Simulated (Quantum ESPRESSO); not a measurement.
Runs of Quantum ESPRESSO 7.5 on CdSe. It takes space group F-43m (No. 216, cubic). The conventional cell has a = 6.141 Å, b = 6.141 Å, c = 6.141 Å, α = 90.00°, β = 90.00°, γ = 90.00°. Around Cd (site symmetry -43m) lie 4 Se at 2.66 Å. Se (site symmetry -43m) has 4 Cd at 2.66 Å as nearest neighbours. Measurements of this composition are mostly on another form, of space group No. 186.

```tsv
task	level	potentials or basis	k mesh	cutoff (eV)	SCF threshold	symmetry	form of the LDA correlation	mesh quality	gap on the mesh (eV)
band structure	PBEsol	PseudoDojo 0.4.1 SR PBEsol standard	8 × 8 × 8	1388	4e-10 Ry	-	-	not flagged	(a)
band structure	PBE	PseudoDojo 0.4.1 SR PBE standard	8 × 8 × 8	1388	4e-10 Ry	-	-	not flagged	0.55
band structure	r2SCAN	SG15 PBE 1.2	6 × 6 × 6	952	1e-08 Ry	off	-	not flagged	0.84
band structure	LDA	PseudoDojo 0.4.1 SR LDA standard	8 × 8 × 8	1388	4e-10 Ry	-	PW92	not flagged	0.27
```

Alike in all rows: no spin polarisation; cell as given; smearing fermi-dirac 0.05 eV.

Problem. Fill in the values left out.

Solution. (a) 0.43.

A k mesh can miss the band edges, and the runs leave out spin-orbit coupling on Cd, Se.

The runs don't all hold the same shells in valence.

Wall-clock times with 2 atoms in the input: PBEsol band structure, 5.1 min; PBE band structure, 5.7 min; LDA band structure, 5.8 min; r2SCAN band structure, 11 min. They ran on one thread of Intel Xeon at 2.7 GHz. This isn't a like-for-like benchmark. The hosts were shared with other jobs, which can slow a run.
